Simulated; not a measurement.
## Notes on In2Au

```
Au In
1.0
     0.00000    3.24518    3.24518
     3.24518    0.00000    3.24518
     3.24518    3.24518    0.00000
Au In
1 2
Direct
  0.00000 0.00000 0.00000
  0.25000 0.25000 0.25000
  0.75000 0.75000 0.75000
```

Method: PBE, no spin polarisation; PAW, plane waves to 420 eV, 9×9×9 Γ-centred mesh, fermi-dirac occupations (width 0.1 eV), atoms fixed.

- Formation energy: -0.21 eV an atom against the elements' usual phases (free molecules for gases, crystals otherwise, with no correction for O₂ or N₂), so it is bound against them; other compounds may still compete. Relaxing would lower it.
- Electronic structure: It is a metal, with about 0.96 states/eV a cell as the mean within 0.25 eV of the Fermi level, mostly In p (63 %) and In s (21 %).
- Charges: Bader charges in e: In +0.54, Au -1.07. In the mean In gives up most and Au takes most.
- Stress: The pressure is 6.4 GPa (compression positive), so with the atoms held at these fractions the cell would first expand.
- Contacts: Au–In at 2.81 Å: least valence density 0.31 e/Å³ and ELF 0.29 there. In–In at 3.25 Å: least valence density 0.15 e/Å³ and ELF 0.28 there. These are pseudo-fields; inside the PAW spheres they differ from the all-electron ones.

Origin: a database entry at a rescaled volume.

Time and hardware: the run behind this (3 atoms in its input) took 24 s of wall time on one thread (processor not recorded). The program was a development build.
